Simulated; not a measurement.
An 8-atom cell of AlTlSe₂ started from a crystallographic database at its r2SCAN+rVV10 geometry, run in a plane-wave code at 2 levels of theory. No magnetic order and no zero-point or thermal motion.

The PBE+SOC input:
```yaml
crystal:
  lattice:
    - [-4.0360268061, 4.0360268061, 3.1751611918]
    - [4.0360268061, -4.0360268061, 3.1751611918]
    - [4.0360268061, 4.0360268061, -3.1751611918]
  atoms:
    - { symbol: Al, position: [0.75, 0.25, 0.5] }
    - { symbol: Al, position: [0.25, 0.75, 0.5] }
    - { symbol: Tl, position: [0.25, 0.25, 0.0] }
    - { symbol: Tl, position: [0.75, 0.75, 0.0] }
    - { symbol: Se, position: [0.6593279981, 0.1593279981, 0.8186559962] }
    - { symbol: Se, position: [0.1593279981, 0.3406720019, 0.5] }
    - { symbol: Se, position: [0.3406720019, 0.8406720019, 0.1813440038] }
    - { symbol: Se, position: [0.8406720019, 0.6593279981, 0.5] }
kpoints:
  mp_grid: { grid: [6, 6, 6] }
  band_path:
    path:
      - [0.0, 0.0, 0.0]
      - [0.0, 0.0, 0.5]
      - [-0.5, 0.5, 0.5]
      - [0.4047260648, 0.4047260648, -0.4047260648]
      - [-0.4047260648, 0.5952739352, 0.4047260648]
      - [0.25, 0.25, 0.25]
      - [0.0, 0.5, 0.0]
      - [0.34375, 0.34375, -0.34375]
    npoints: 1
hamiltonian:
  xc: pbe
scf:
  occupations: { method: fermi_dirac, width: 0.02 }
  n_extra_bands: 12
magnetization:
  noncollinear: true
  spin_orbit: true
output:
  forces: true
  stress: true
  eigenvalues: true
```

Main results, then, where recorded, the levels near the gap in eV from the Fermi energy (columns number the bands from 0), one row a point of the path (Γ, X, M, Z, Z₀, P, N, Γ–Z (0.85)):
```
Crystal: 8 atoms, lattice volume = 206.887 Å³
Symmetry: 16 space group operations + 16 with time reversal
Magnetic group: BNS 140.542 (UNI 1202)
```
```
Basis set: ecut = 420 eV, 4015 PW (Γ)
k-points: 30 of 216
SCF 1 converged in 9 iterations: F = -45917.573607 eV  dr2 = 9.57e-8
Free energy (F): -45917.573607 eV
Fermi energy:    7.141523 eV
--- Forces (eV/Å), atoms counted from 1 ---
  atom   1  Al      0.00000      0.00000      0.00000
  atom   2  Al      0.00000      0.00000      0.00000
  atom   3  Tl      0.00000      0.00000      0.00000
  atom   4  Tl      0.00000      0.00000      0.00000
  atom   5  Se      0.13785      0.13785      0.00000
  atom   6  Se    -0.13785      0.13785      0.00000
  atom   7  Se    -0.13785    -0.13785      0.00000
  atom   8  Se      0.13785    -0.13785      0.00000
--- Stress (GPa, compression-positive) ---
        1.989914       0.000000       0.000000
        0.000000       1.989914       0.000000
        0.000000       0.000000       2.084104
  P = ⅓ Tr σ = 2.0213 GPa (20.213 kbar)
```
```tsv
band_90	band_91	band_92	band_93	band_94	band_95	band_96	band_97	band_98	band_99	band_100	band_101
-1.294	-1.294	-1.020	-1.020	-1.011	-1.011	2.393	2.393	2.750	2.750	3.292	3.292
-1.130	-1.130	-0.921	-0.921	-0.878	-0.878	0.802	0.802	1.837	1.837	2.743	2.743
-1.571	-1.571	-0.663	-0.663	-0.194	-0.194	0.147	0.147	2.824	2.824	3.314	3.314
-1.458	-1.458	-0.719	-0.719	-0.175	-0.175	0.793	0.793	2.238	2.238	2.749	2.749
-1.458	-1.458	-0.719	-0.719	-0.175	-0.175	0.793	0.793	2.238	2.238	2.749	2.749
-1.479	-1.479	-1.001	-1.001	-1.001	-1.001	2.544	2.544	2.544	2.544	3.757	3.757
-1.272	-1.272	-0.984	-0.984	-0.984	-0.984	2.467	2.467	2.467	2.467	3.458	3.458
-1.296	-1.296	-0.801	-0.801	-0.162	-0.162	1.499	1.499	2.151	2.151	2.419	2.419
```

PBE+SOC gives an indirect gap of 0.31 eV, from Γ–Z (0.85 of the way from Γ) to M; the least direct gap is 0.34 eV at M.

Task: In the first input these blocks are replaced (the band path and keys that only write files left aside):
```yaml
kpoints:
  mp_grid: { grid: [4, 4, 4] }
hamiltonian:
  xc: pbe0
scf:
  occupations: { method: fixed }
  n_extra_bands: 6
```
(magnetization left out)
What comes out?

Result:
```
Basis set: ecut = 420 eV, 4015 PW (Γ)
k-points: 13 of 64
SCF 1 stopped early in 4 iterations: F = -45845.535704 eV  dr2 = 5.24e-6
Exchange kernel: α = 0.2500, full range, Wigner–Seitz truncation, v(0) = 19377.0786 eV·Å³, q-mesh 4×4×4
SCF 2 stopped early in 7 iterations: F = -45853.855280 eV  dr2 = 4.21e-6
hybrid outer 1: dexx = +3.502e-2 eV, tail = 1.53e-4 eV
SCF 3 converged in 7 iterations: F = -45853.855698 eV  dr2 = 4.17e-10
hybrid outer 2: dexx = +3.590e-6 eV, tail = 8.80e-8 eV, Δε = 2.25e-3 eV, ΔF = 3.15e-3 eV/Å
SCF 4 converged in 2 iterations: F = -45853.855698 eV  dr2 = 2.24e-10
hybrid outer 3: dexx = +6.470e-10 eV, tail = 1.29e-9 eV, Δε = 4.89e-5 eV, ΔF = 1.21e-4 eV/Å
Free energy (F): -45853.855698 eV
Fermi energy:    6.181017 eV
--- Forces (eV/Å), atoms counted from 1 ---
  atom   1  Al      0.00000      0.00000      0.00000
  atom   2  Al      0.00000      0.00000      0.00000
  atom   3  Tl      0.00000      0.00000      0.00000
  atom   4  Tl      0.00000      0.00000      0.00000
  atom   5  Se    -0.06101    -0.06101      0.00000
  atom   6  Se      0.06101    -0.06101      0.00000
  atom   7  Se      0.06101      0.06101      0.00000
  atom   8  Se    -0.06101      0.06101      0.00000
--- Stress (GPa, compression-positive) ---
        0.821231       0.000000       0.000000
        0.000000       0.821231       0.000000
        0.000000       0.000000       0.884174
  P = ⅓ Tr σ = 0.8422 GPa (8.422 kbar)
```
```tsv
band_45	band_46	band_47	band_48	band_49	band_50
-1.120	-1.120	-1.104	4.123	4.663	4.663
-1.016	-0.930	-0.870	2.347	3.459	4.497
-1.743	-0.632	0.000	1.636	4.857	4.857
-1.580	-0.700	0.026	2.392	4.057	4.057
-1.580	-0.700	0.026	2.392	4.057	4.057
-1.496	-0.960	-0.960	4.325	4.325	5.652
-1.275	-0.917	-0.917	4.224	4.224	5.311
-1.322	-0.805	0.045	3.463	3.699	3.699
```
With PBE0 the valence top lies at Γ–Z (0.85 of the way from Γ) and the conduction bottom at M, 1.59 eV higher; the smallest vertical gap, at M, is 1.64 eV. The mean pressure at these positions is +0.8 GPa, compression counted positive. The stress of a hybrid is loosely converged here.

The hybrids run on coarser meshes, which limits their stresses and small splittings of levels.

Totals of different functionals, or with and without spin-orbit coupling, can't be compared.

Only the levels marked +SOC include spin-orbit coupling.

Run times: 5 timed runs behind this (inputs of 8 atoms) took 8.8 s to 2.3 min of wall time each (median 27 s), on 2 threads of AMD EPYC 7R13 (Zen 3), plus one NVIDIA H100 GPU for 2 of the runs. For example: PBE band structure, 12 s on 2 threads; r2SCAN+rVV10 relaxation, 81 s on 2 threads; PBE0 single point, 2.3 min on one NVIDIA H100 GPU, with 2 threads. Each time covers all that its run computed. The hosts were shared, and the program was a development build.
